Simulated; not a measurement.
# Debugging a calculation of InGa₃N₄

The input below was meant for crystalline InGa₃N₄, with PBE, plane waves and PAW.

```yaml
crystal:
  lattice:
    - [1.7492507712, 0.0, 0.0]
    - [-0.8746253856, 1.5148956055, 0.0]
    - [0.0, 0.0, 5.72842781]
  atoms:
    - { symbol: In, position: [0.0, 0.0, 0.998534] }
    - { symbol: Ga, position: [0.6666666667, 0.3333333333, 0.259491] }
    - { symbol: Ga, position: [0.6666666667, 0.3333333333, 0.738009] }
    - { symbol: Ga, position: [0.0, 0.0, 0.498224] }
    - { symbol: "N", position: [0.6666666667, 0.3333333333, 0.079963] }
    - { symbol: "N", position: [0.6666666667, 0.3333333333, 0.555965] }
    - { symbol: "N", position: [0.0, 0.0, 0.316436] }
    - { symbol: "N", position: [0.0, 0.0, 0.795179] }
basis:
  ecutwfc: 420
kpoints:
  mp_grid: { grid: [12, 12, 4] }
hamiltonian:
  xc: pbe
scf:
  occupations: { method: gaussian, width: 0.1 }
  max_iter: 70
output:
  forces: true
  stress: true
  eigenvalues: true
```

Command:

```bash
dft run input.yaml --threads 2 --pin off --max-ram 5120MiB --backend cpu --events-out ev --progress --plain --runs-dir out
```

The program printed (HF is the Harris–Foulkes energy, dr2 the density residual in eV):

```text
Pseudopotential: In, paw, valence charge 13, recommended cutoff 420 eV (normal)
Pseudopotential: Ga, paw, valence charge 13, recommended cutoff 420 eV (normal)
Pseudopotential: N, paw, valence charge 5, recommended cutoff 420 eV (normal)
Crystal: 8 atoms, lattice volume = 15.180 Å³
Basis set: ecut = 420 eV, 265 PW (Γ), exchange–correlation on 24×24×80 points (8 copies of the dense FFT grid, shifted against one another)
Bands: 44, of which v1, the nominal top of the filled ones, is band 36 counted from 1 (35 counted from 0)
Symmetry: 6 space group operations
Space group: P3m1 (ITA 156), of the structure as read, at distance tolerance 2.5e-5 Å
k-points: 69 of 576 (time reversal used)
Initial density: superposition of atomic densities, corrected by the library's trained network
SCF iter   1: HF=-18226.381211 eV  Δρ=2.98e0  dr2=5.84e3
SCF iter   2: HF=-18167.787033 eV  Δρ=2.67e0  dr2=5.29e3
SCF iter   3: HF=-17928.220415 eV  Δρ=2.52e0  dr2=1.97e3
SCF iter   4: HF=-17767.916610 eV  Δρ=1.09e0  dr2=7.58e2
   ...
SCF iter  14: HF=-17719.206154 eV  Δρ=7.75e-5  dr2=9.37e-7
SCF iter  15: HF=-17719.206159 eV  Δρ=2.44e-5  dr2=1.11e-7
SCF iter  16: F=-17719.206159 eV  HF=-17719.206159 eV  Δρ=1.26e-5  dr2=5.55e-8
SCF 1 converged in 16 iterations: F = -17719.206159 eV  dr2 = 5.55e-8
SCF converged after 16 iterations
Free energy (F): -17719.206159 eV
E sigma→0 (E₀):  -17719.204106 eV
Entropy (-TS):   -0.004105 eV (-0.513 meV/atom)
Fermi energy:    87.332120 eV
--- Forces (eV/Å), atoms counted from 1 ---
  atom   1  In     0.00000000     0.00000000   -67.48907844
  atom   2  Ga     0.00000000     0.00000000    15.22533983
  atom   3  Ga     0.00000000     0.00000000    17.45595797
  atom   4  Ga    -0.00000000     0.00000000    14.16290088
  atom   5  N     -0.00000000     0.00000000    58.28924281
  atom   6  N     -0.00000000     0.00000000   -11.94329858
  atom   7  N      0.00000000     0.00000000   -12.89653976
  atom   8  N      0.00000000     0.00000000   -12.80455814
--- Stress (GPa, compression-positive) ---
    13162.597353       0.000000       0.000000
        0.000000   13162.597353       0.000000
        0.000000      -0.000000   13504.773790
  P = ⅓ Tr σ = 13276.6562 GPa (132766.562 kbar)
```

Question: What is the cause?
A. A functional's name that the program doesn't know
B. No spin polarisation on a magnet
C. A total moment locked at a wrong value
D. Lattice vectors converted from bohr twice
E. An SCF threshold too tight for the iterations allowed

Answer: D. Every length is 0.529 of its true value, so the cell is crushed to 15 % of its volume. The cure is the vectors in angstrom.

Mended input, as a difference (which also takes the smearing and iteration limit of the reference run):

```diff
 crystal:
   lattice:
-    - [1.7492507712, 0.0, 0.0]
-    - [-0.8746253856, 1.5148956055, 0.0]
-    - [0.0, 0.0, 5.72842781]
+    - [3.3056061984, 0.0, 0.0]
+    - [-1.6528030992, 2.8627389427, 0.0]
+    - [0.0, 0.0, 10.825164]
 scf:
-  occupations: { method: gaussian, width: 0.1 }
-  max_iter: 70
+  occupations: { method: gaussian, width: 0.02 }
```

The mended run converges, with a largest force of 0.061 eV/Å, a pressure of -0.12 GPa. The faulty run's energy lay 95.71 eV per atom higher.

The mended run took 31 s on 2 threads of Intel(R) Xeon(R) Processor @ 2.50GHz (Skylake/Cascade Lake) (shared host), peak memory 0.55 GiB.